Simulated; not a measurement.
# ScF3 (Pm-3m): notebook

The runs below take ScF3 through Born charges and dielectric tensor, elastic constants, with PBEsol, PBE.

Program: an electronic-structure code. These are calculated values, not measurements. Logs are shortened: lines on timing, memory, paths and dates and some standing lists are left out, and cuts for length are marked.

### 1 The crystal as given

It takes space group Pm-3m (No. 221, cubic). Conventional cell: a = 4.012 Å, b = 4.012 Å, c = 4.012 Å, α = 90.00°, β = 90.00°, γ = 90.00°. Around Sc (site symmetry m-3m) lie 6 F at 2.01 Å. F (site symmetry 4/mmm) is surrounded by 2 Sc at 2.01 Å.

### 2 Born charges and dielectric tensor, PBEsol

Contents of input.yaml:

```yaml
crystal:
  lattice:
    - [4.01245, 0.0, 0.0]
    - [0.0, 4.01245, 0.0]
    - [0.0, 0.0, 4.01245]
  atoms:
    - { symbol: Sc, position: [0.0, 0.0, 0.0] }
    - { symbol: F, position: [0.0, 0.0, 0.5] }
    - { symbol: F, position: [0.0, 0.5, 0.0] }
    - { symbol: F, position: [0.5, 0.0, 0.0] }
hamiltonian:
  xc: pbesol
  pseudopotentials: { kind: paw }
kpoints:
  mp_grid: { grid: [7, 7, 7] }
scf:
  occupations: { method: fixed }
output:
  eigenvalues: true
dielectric:
  method: response
```

Potentials or basis: built-in PAW.

Started as:

```console
> dft run input.yaml --threads 2 --pin off --max-ram 5632MiB --backend cpu --events-out ev --progress --plain --runs-dir out
```

Output:

```text
Warning: RAYON_NUM_THREADS=2 ignored (pool sized by the plan → 2); use --threads N
Engine: dft, x86_64-unknown-linux-gnu
Pseudopotentials: kind: paw
Pseudopotential: Sc, paw, valence charge 11, recommended cutoff 420 eV (normal), Sc.paw
Pseudopotential: F, paw, valence charge 7, recommended cutoff 420 eV (normal), F.paw
Functional definition: PBEsol
  exchange = pbesol_x
  correlation = pbesol_c
Crystal: 4 atoms, lattice volume = 64.599 Å³
Basis set: ecut = 420 eV, 1237 PW (Γ), exchange–correlation on 54×54×54 points (8 copies of the dense FFT grid, shifted against one another)
Bands: 20, of which v1, the nominal top of the filled ones, is band 16 counted from 1 (15 counted from 0)
Symmetry: 48 space group operations
k-points: 40 of 343 (irreducible under 8 space group operations, time reversal used)
Non-local potential: Sc, projectors of the file, l = 0: 3, l = 1: 2, l = 2: 3, l = 3: 1
Non-local potential: F, projectors of the file, l = 0: 2, l = 1: 2, l = 2: 1
PAW form: soft (Blöchl's): semilocal exchange-correlation on the pseudo side does not see the compensation charge
PAW frozen core: Sc, regenerated for the run's functional, and the local potential with it (the file was generated under x = pbe(κ = 0.804, μ = 0.2195149727645171), c = pbe(β = 0.06672455060314922))
PAW frozen core: F, regenerated for the run's functional, and the local potential with it (the file was generated under x = pbe(κ = 0.804, μ = 0.2195149727645171), c = pbe(β = 0.06672455060314922))
PAW one-centre angular grid: Sc, 590 points (default); XC on 64 Gauss nodes
PAW one-centre angular grid: F, 110 points (default); XC on 64 Gauss nodes
Initial density: superposition of atomic densities (neutral atoms: chi_scale 0, normalization atom), corrected by the library's trained network
Initial wavefunctions: pseudopotential atomic-orbital guess
Functional: x = pbesol(κ = 0.804, μ = 0.12345679012345678), c = pbesol(β = 0.046)
SCF iter   1: F=—  HF=-4520.211181 eV  |F-HF|=—  |Δ(HF+E_count)|=         —  Δρ=1.28e-2  dr2=6.44e-2  ethr=1.77e-3  ⟨swp⟩=3.4  Hψ=3298  notcnv=0  defer=47
preconditioner: auto → Resta (q_TF=auto, 2.427 Å⁻¹)  ε∞=3.2  [insulator: Δε(μ)=6.129 eV  Ē_g=17.089 eV  n_scr=18 (ndim 8)  ℏωp=25.3 eV  f_vac=0.292  ε∞_Penn≈3.2]
SCF iter   2: F=—  HF=-4520.194264 eV  |F-HF|=—  |Δ(HF+E_count)|=   1.69e-2  Δρ=3.12e-3  dr2=3.37e-3  ethr=2.01e-4  ⟨swp⟩=2.0  Hψ=1577  notcnv=0  defer=64
SCF iter   3: F=—  HF=-4520.193407 eV  |F-HF|=—  |Δ(HF+E_count)|=   8.57e-4  Δρ=8.15e-4  dr2=2.66e-4  ethr=1.05e-5  ⟨swp⟩=2.0  Hψ=1258  notcnv=0  defer=68
SCF iter   4: F=—  HF=-4520.193442 eV  |F-HF|=—  |Δ(HF+E_count)|=   3.46e-5  Δρ=1.70e-4  dr2=1.53e-5  ethr=8.31e-7  ⟨swp⟩=2.0  Hψ=1530  notcnv=0  defer=70
SCF iter   5: F=—  HF=-4520.193449 eV  |F-HF|=—  |Δ(HF+E_count)|=   7.86e-6  Δρ=2.97e-5  dr2=4.94e-7  ethr=4.79e-8  ⟨swp⟩=2.4  Hψ=1226  notcnv=0
SCF iter   6: F=—  HF=-4520.193450 eV  |F-HF|=—  |Δ(HF+E_count)|=   4.42e-7  Δρ=7.31e-6  dr2=7.22e-8  ethr=1.54e-9  ⟨swp⟩=2.0  Hψ=1287  notcnv=0
SCF iter   7: F=—  HF=-4520.193450 eV  |F-HF|=—  |Δ(HF+E_count)|=   6.87e-8  Δρ=1.57e-6  dr2=2.71e-9  ethr=2.26e-10  ⟨swp⟩=2.3  Hψ=1284  notcnv=0
SCF iter   8: F=-4520.193450 eV  HF=-4520.193450 eV  |F-HF|=9.00e-11  |Δ(HF+E_count)|=   3.34e-9  Δρ=2.72e-7  dr2=5.61e-11  ethr=1.00e-12  ⟨swp⟩=2.4  Hψ=3117  notcnv=0
SCF 1 converged in 8 iterations: F = -4520.193450 eV  dr2 = 5.61e-11
NSCF: frozen V_eff on 5 k-points
DFPT response loops at Γ: preconditioner auto → none (the input reference at scf.mixing.eps_inf says where Resta's filter doesn't serve); β = 0.50; Broyden in place of MSR1
SCF converged after 8 iterations
Free energy (F): -4520.193450 eV
Harris-Foulkes:  -4520.193450 eV  (|F-HF|=9.00e-11)
Internal energy: -4520.193450 eV  (E = F + TS)
E sigma→0 (E₀):  -4520.193450 eV
Fermi energy:    -0.325366 eV
--- Per-component energies (eV) ---
  E_band       = -389.967994
  E_kinetic    = 880.604288
  E_local      = -3369.792555  (includes V_loc(G=0)·N_el)
  E_nonlocal   = 299.329262
  E_hartree    = 1272.110186
  E_xc         = -340.139709
  E_vxc        = -433.892676  (∫ρ·V_xc dr)
  E_paw        = -1511.301508  (= ΣΔE_a)
  E_vpaw       = -310.442830  (= ΣTr[D̂ρ^β])
  E_aug_tail   = 0.006171  (compensation charges beyond the density's cutoff)
  E_ewald      = -1751.265938
  E_core_change = 0.256353  (= ΣΔE_core)
  E_smearing   = -0.000000  (= −TS)
  E_closure    = 0.000000  (closes the sum)
  Σ components = -4520.193450   (vs F -4520.193450, Δ=0.00e0)
--- Band table (eV; the first three rows and the last of 40) ---
  k-point 0: bands = ["-45.9803", "-24.7588", "-24.7588", "-24.7588", "-20.2331", "-19.9679", "-19.9679", "-2.0195", "-2.0195", "-2.0195", "-0.8749", "-0.8749", "-0.8749", "-0.8237", "-0.8237", "-0.8237", "5.9992", "5.9992", "5.9992", "7.6436"]
  k-point 1: bands = ["-45.9794", "-24.8518", "-24.7580", "-24.7580", "-20.1855", "-19.9670", "-19.8405", "-2.2285", "-1.9966", "-1.9966", "-1.0440", "-0.9593", "-0.9593", "-0.8984", "-0.8379", "-0.8379", "6.0065", "6.1690", "6.1690", "7.6956"]
  k-point 2: bands = ["-45.9774", "-25.0426", "-24.7561", "-24.7561", "-20.1504", "-19.9648", "-19.4931", "-2.7966", "-1.9269", "-1.9269", "-1.3539", "-1.1867", "-1.1867", "-0.9492", "-0.8374", "-0.8374", "6.0231", "6.5483", "6.5483", "7.7071"]
  k-point 39: bands = ["-45.9668", "-25.1713", "-25.1706", "-25.1706", "-19.2046", "-19.1911", "-19.1911", "-3.3182", "-3.2357", "-3.2357", "-2.5016", "-2.4821", "-2.4821", "-0.3426", "-0.3426", "-0.3254", "7.5319", "7.5416", "7.5416", "10.3719"]
--- Dielectric response (ions clamped): 1 representative field direction + reference, on 40 of 343 k-points (Σ response iterations 7) ---
  k mesh reduced under 8 symmetry operations, with k and −k counted as one. Each operation leaves every solved perturbation unchanged. A smaller set is not considered because the run solves the response to a homogeneous field
  ε∞ (high-frequency dielectric tensor):
        2.255445     0.000000    -0.000000
        0.000000     2.255445     0.000000
        0.000000     0.000000     2.255445
  Born effective charges Z* (e; rows j = field, columns β = displacement):
    site 0:
         3.98426    0.00000    0.00000
        -0.00000    3.98426    0.00000
         0.00000    0.00000    3.98426
    site 1:
        -0.63992   -0.00000   -0.00000
         0.00000   -0.63992    0.00000
         0.00000    0.00000   -2.70442
    site 2:
        -0.63992   -0.00000   -0.00000
        -0.00000   -2.70442    0.00000
        -0.00000    0.00000   -0.63992
    site 3:
        -2.70442   -0.00000   -0.00000
         0.00000   -0.63992    0.00000
        -0.00000    0.00000   -0.63992
  Z* charge neutrality: 8.343e-5 e pre-enforcement
  k-mesh period / interband length: 28.1 Å / 1.09 Å = 25.75 at k = (0.0000, 0.0000, 0.0000), direct gap 6.823 eV — 14 or more, which is no proof of convergence
```

It took 25 s on 2 threads of Intel Xeon at 2.50GHz (Skylake/Cascade Lake), shared host; peak memory 0.48 GiB.

What came out:

```yaml
Free_energy: -4520.1934 eV
Band_gap_on_the_k_mesh: 6.32 eV, indirect (least direct gap 6.82 eV)
Electronic_dielectric_tensor_diagonal: 2.26
Born_charges_mean_of_the_diagonal: Sc +3.98; F -1.33 e
```

Electronic dielectric tensor:
```
2.26 0.00 0.00
0.00 2.26 0.00
0.00 0.00 2.26
```

Born effective charge tensors (e):
atom 1, Sc
```
3.98 0.00 0.00
0.00 3.98 0.00
0.00 0.00 3.98
```
atom 2, F
```
-0.64  0.00  0.00
 0.00 -0.64  0.00
 0.00  0.00 -2.70
```
atom 3, F
```
-0.64  0.00  0.00
 0.00 -2.70  0.00
 0.00  0.00 -0.64
```
atom 4, F
```
-2.70  0.00  0.00
 0.00 -0.64  0.00
 0.00  0.00 -0.64
```

Caveat: odd divisions of the mesh miss points on the zone boundary, where band edges often lie, so the gap on the mesh can be too wide; the PAW data sets come from PBE, with cores solved anew for the run's functional, which leaves a small shift of forces and pressure. A k mesh can miss the band edges.

### 3 Elastic constants, PBEsol

Changes to input.yaml since step 2:

```diff
@@ -14,3 +14,3 @@
 kpoints:
-  mp_grid: { grid: [7, 7, 7] }
+  mp_grid: { grid: [5, 5, 5] }
 scf:
@@ -18,4 +18,6 @@
 output:
-  eigenvalues: true
-dielectric:
-  method: response
+  forces: true
+  stress: true
+elastic:
+  mode: clamped_ion
+  stencil: two_point
```

Potentials or basis: built-in PAW.

Started as:

```console
> dft run input.yaml --threads 2 --pin off --max-ram 5632MiB --backend cpu --events-out ev --progress --plain --runs-dir out
```

Output:

```text
Warning: RAYON_NUM_THREADS=2 ignored (pool sized by the plan → 2); use --threads N
[... 7 set-up lines as earlier in the session ...]
Crystal: 4 atoms, lattice volume = 64.599 Å³
Basis set: ecut = 420 eV, 1237 PW (Γ), exchange–correlation on 54×54×54 points (8 copies of the dense FFT grid, shifted against one another)
Bands: 20, of which v1, the nominal top of the filled ones, is band 16 counted from 1 (15 counted from 0)
[... 1 set-up line as earlier in the session ...]
Space group: Pm-3m (ITA 221), of the structure as read, at distance tolerance 4.0e-5 Å
k-points: 10 of 125
[... 1 set-up line as earlier in the session ...]
[... 123 lines left out ...]
  dense FFT box of the reference and of every strained cell: 27×27×27
  strains applied: 11, 23; error gains: componentwise 1.00 (the most a stress slope's error grows in a printed constant), spectral 1.73 (1 for all six strains in a standard setting)
  C = ∂σ_k/∂η_j (tension-positive GPa; Voigt order 11 22 33 23 13 12):
       258.231     19.014     19.014     -0.000     -0.000     -0.000
        19.014    258.231     19.014     -0.000     -0.000     -0.000
        19.014     19.014    258.231     -0.000     -0.000     -0.000
        -0.000     -0.000      0.000     17.915     -0.000      0.000
        -0.000     -0.000      0.000      0.000     17.915     -0.000
        -0.000      0.000     -0.000      0.000      0.000     17.915
  reference stress σ⁰ (GPa):     -0.581     -0.581     -0.581     -0.000     -0.000     -0.000
  C* (energy form; C + prestress term) asymmetry max|C*_kj − C*_jk| = 7.105e-15 GPa — a small one proves nothing (zero by symmetry where the batch's group is 432, −43m or m−3m); a large one is finite-difference/SCF noise where every solve meets its electron count
  moduli (Voigt/Reuss/Hill, GPa): K = 98.75/98.75/98.75   G = 58.59/27.15/42.87   E = 112.35   ν = 0.310
  mechanically stable: yes (min eigenvalue of sym C = 17.92 GPa)
  strain η (Voigt 11):  stress-route row diagonal C_11 = 258.23 GPa, energy-path curvature d²(F+E_count+ΔE)/dδ²/Ω₀ = 265.38 GPa
         δ    σ_11 (GPa)             F (eV)   n_scf  n_hpsi   n_pw
    -2.000e-3      -1.1035       -4520.1924437      10    7760   1277
     2.000e-3      -0.0706       -4520.1935567       9    7378   1281
  strain η (Voigt 23):  stress-route row diagonal C_44 = 17.92 GPa, energy-path curvature d²(F+E_count+ΔE)/dδ²/Ω₀ = 23.36 GPa
         δ    σ_23 (GPa)             F (eV)   n_scf  n_hpsi   n_pw
    -2.000e-3      -0.0358       -4520.1932340      10   12558   1279
     2.000e-3       0.0358       -4520.1932340      10   11549   1279
```

elastic.tsv:

```text
[... 16 lines left out ...]
6	-9.7517555883e-31	5.0458744917e-30	-1.3137173103e-46	1.1041108308e-31	6.8046083552e-64	1.7915222495e1	-2.0265972852e-17	-2.0265972852e-17	-2.0265972852e-17	1.1041108308e-31	6.8046083552e-64	1.7915222495e1	-8.7315366579e-33	-6.3095300207e-33	-1.7105694145e-48	1.9932631279e-33	1.2284432464e-65	8.2342543367e-1
```

elastic_members.tsv:

```text
# convention: tension-positive GPa; Voigt order 11 22 33 23 13 12; engineering shear strains; stresses and constants hold the Pulay correction, whose part of sigma0, of c and of each member's stress the lines and columns named pulay_correction_..._gpa give (of c_energy it is that of c and, on the columns of strains 1 to 3, that of sigma0; of a layer's constants it is that of c in the plane, times a tenth of its plane spacing in ang); where a line pulay_correction_withheld stands none holds it
[... 17 lines left out ...]
3	2.0000000000e-3	-5.8160782676e-1	-5.8195938477e-1	-5.8195938477e-1	3.5830426854e-2	-8.6854169364e-17	-1.3028125405e-16	-4.5201932340e3	-4.5201932340e3	10	11549	1279	nan	nan	0.0000000000e0	-5.7795175665e-1	-5.7555355629e-1	-5.7555355629e-1	1.6468510059e-3	8.1425783779e-19	6.7854819816e-20	3.4540015481e-4	0.0000000000e0
```

It took 16 s on 2 threads of Intel Xeon at 2.50GHz (Skylake/Cascade Lake), shared host; peak memory 0.37 GiB.

Results:

```
Free energy                                 : -4520.1930 eV
Pressure                                    : 0.6 GPa
Band gap on the k mesh                      : 6.35 eV, indirect (least direct gap 6.82 eV)
Clamped-ion elastic constants C11, C12, C44 : 258, 19, 18 GPa
Voigt bulk modulus                          : 99 GPa
```

Levels at points of the mesh, in eV from the valence-band top:
| k point | band 13 | band 14 | band 15 | band 16 | band 17 | band 18 | band 19 | band 20 |
| --- | --- | --- | --- | --- | --- | --- | --- | --- |
| (0.00, 0.00, 0.00) | -0.52 | -0.47 | -0.47 | -0.47 | 6.35 | 6.35 | 6.35 | 8.00 |

Elastic tensor in Voigt notation (GPa, ions clamped, in the Cartesian axes of the cell as first typed):
```
258  19  19   0   0   0
 19 258  19   0   0   0
 19  19 258   0   0   0
  0   0   0  18   0   0
  0   0   0   0  18   0
  0   0   0   0   0  18
```

Caveat: odd divisions of the mesh miss points on the zone boundary, where band edges often lie, so the gap on the mesh can be too wide; the pressure holds a Pulay correction of +0.6 GPa for the finite cutoff; the PAW data sets come from PBE, with cores solved anew for the run's functional, which leaves a small shift of forces and pressure.

### 4 Born charges and dielectric tensor, PBE

Changes to input.yaml since step 3:

```diff
@@ -11,6 +11,6 @@
 hamiltonian:
-  xc: pbesol
+  xc: pbe
   pseudopotentials: { kind: paw }
 kpoints:
-  mp_grid: { grid: [5, 5, 5] }
+  mp_grid: { grid: [7, 7, 7] }
 scf:
@@ -18,6 +18,4 @@
 output:
-  forces: true
-  stress: true
-elastic:
-  mode: clamped_ion
-  stencil: two_point
+  eigenvalues: true
+dielectric:
+  method: response
```

Potentials or basis: built-in PAW.

Started as:

```console
> dft run input.yaml --threads 2 --pin off --max-ram 5632MiB --backend cpu --events-out ev --progress --plain --runs-dir out
```

Output:

```text
Warning: RAYON_NUM_THREADS=2 ignored (pool sized by the plan → 2); use --threads N
[... 4 set-up lines as earlier in the session ...]
Functional definition: PBE
  parameter kappa = 0.804
  parameter beta = 0.06672455060314922
  exchange = pbe_x(kappa = kappa, mu = beta*pi^2/3)
  correlation = pbe_c(beta = beta)
Crystal: 4 atoms, lattice volume = 64.599 Å³
Basis set: ecut = 420 eV, 1237 PW (Γ), exchange–correlation on 54×54×54 points (8 copies of the dense FFT grid, shifted against one another)
Bands: 20, of which v1, the nominal top of the filled ones, is band 16 counted from 1 (15 counted from 0)
[... 1 set-up line as earlier in the session ...]
k-points: 40 of 343 (irreducible under 8 space group operations, time reversal used)
[... 7 set-up lines as earlier in the session ...]
Functional: x = pbe(κ = 0.804, μ = 0.2195149727645171), c = pbe(β = 0.06672455060314922)
SCF iter   1: F=—  HF=-4568.435376 eV  |F-HF|=—  |Δ(HF+E_count)|=         —  Δρ=5.38e-4  dr2=6.38e-5  ethr=1.77e-3  ⟨swp⟩=3.4  Hψ=3297  notcnv=0  defer=47
[... 35 lines left out ...]
  k-point 1: bands = ["-46.1419", "-24.8981", "-24.8068", "-24.8068", "-20.2237", "-20.0092", "-19.8863", "-2.1340", "-1.9050", "-1.9050", "-0.9621", "-0.8764", "-0.8764", "-0.8171", "-0.7585", "-0.7585", "6.1310", "6.2886", "6.2886", "7.7645"]
  k-point 2: bands = ["-46.1400", "-25.0844", "-24.8050", "-24.8050", "-20.1892", "-20.0071", "-19.5485", "-2.6930", "-1.8356", "-1.8356", "-1.2691", "-1.0988", "-1.0988", "-0.8676", "-0.7578", "-0.7578", "6.1470", "6.6565", "6.6565", "7.7756"]
  k-point 39: bands = ["-46.1297", "-25.2104", "-25.2097", "-25.2097", "-19.2677", "-19.2545", "-19.2545", "-3.1979", "-3.1284", "-3.1284", "-2.3979", "-2.3784", "-2.3784", "-0.2677", "-0.2677", "-0.2508", "7.6131", "7.6224", "7.6224", "10.4116"]
--- Dielectric response (ions clamped): 1 representative field direction + reference, on 40 of 343 k-points (Σ response iterations 7) ---
  k mesh reduced under 8 symmetry operations, with k and −k counted as one. Each operation leaves every solved perturbation unchanged. A smaller set is not considered because the run solves the response to a homogeneous field
  ε∞ (high-frequency dielectric tensor):
        2.238409     0.000000    -0.000000
       -0.000000     2.238409     0.000000
        0.000000     0.000000     2.238409
  Born effective charges Z* (e; rows j = field, columns β = displacement):
    site 0:
         3.98523    0.00000    0.00000
         0.00000    3.98523    0.00000
         0.00000    0.00000    3.98523
    site 1:
        -0.64684    0.00000   -0.00000
        -0.00000   -0.64684    0.00000
         0.00000    0.00000   -2.69154
    site 2:
        -0.64684   -0.00000   -0.00000
         0.00000   -2.69154    0.00000
        -0.00000    0.00000   -0.64684
    site 3:
        -2.69154   -0.00000   -0.00000
         0.00000   -0.64684    0.00000
        -0.00000    0.00000   -0.64684
  Z* charge neutrality: 2.518e-4 e pre-enforcement
  k-mesh period / interband length: 28.1 Å / 1.08 Å = 25.91 at k = (0.0000, 0.0000, 0.0000), direct gap 6.869 eV — 14 or more, which is no proof of convergence
```

It took 15 s on 2 threads of Intel Xeon at 2.50GHz (Skylake/Cascade Lake), shared host; peak memory 0.49 GiB.

Results:

```
Free energy                             : -4568.4357 eV
Band gap on the k mesh                  : 6.37 eV, indirect (least direct gap 6.87 eV)
Electronic dielectric tensor (diagonal) : 2.24
Born charges (mean of the diagonal)     : Sc +3.99; F -1.33 e
```

Levels at points of the mesh, in eV from the valence-band top:
```csv
k point,band 12,band 13,band 14,band 15,band 16,band 17,band 18,band 19,band 20
"(0.00, 0.00, 0.00)",-0.54,-0.54,-0.49,-0.49,-0.49,6.37,6.37,6.37,7.95
```

Electronic dielectric tensor:
```
2.24 0.00 0.00
0.00 2.24 0.00
0.00 0.00 2.24
```

Born effective charge tensors (e):
atom 1, Sc
```
3.99 0.00 0.00
0.00 3.99 0.00
0.00 0.00 3.99
```
atom 2, F
```
-0.65  0.00  0.00
 0.00 -0.65  0.00
 0.00  0.00 -2.69
```
atom 3, F
```
-0.65  0.00  0.00
 0.00 -2.69  0.00
 0.00  0.00 -0.65
```
atom 4, F
```
-2.69  0.00  0.00
 0.00 -0.65  0.00
 0.00  0.00 -0.65
```

Caveat: odd divisions of the mesh miss points on the zone boundary, where band edges often lie, so the gap on the mesh can be too wide. A k mesh can miss the band edges.

### 5 Summary

```csv
task,level,k mesh,atoms under strain,gap on the mesh (eV)
Born charges and dielectric tensor,PBEsol,7 × 7 × 7,-,6.32
elastic constants,PBEsol,5 × 5 × 5,clamped,6.35
Born charges and dielectric tensor,PBE,7 × 7 × 7,-,6.37
```

Alike in all rows: potentials or basis built-in PAW; no spin polarisation; cell as given; cutoff (eV) 420; smearing fixed.

On the cell as given the gap runs from 6.32 eV (PBEsol) to 6.37 eV (PBE); the meshes differ, which moves gaps too.

Caveats: odd divisions of the mesh miss points on the zone boundary, where band edges often lie, so the gap on the mesh can be too wide; the PAW data sets come from PBE, with cores solved anew for the run's functional, which leaves a small shift of forces and pressure (some runs).

Total energies depend on the potentials used, so only differences within one code and one set of settings carry meaning.
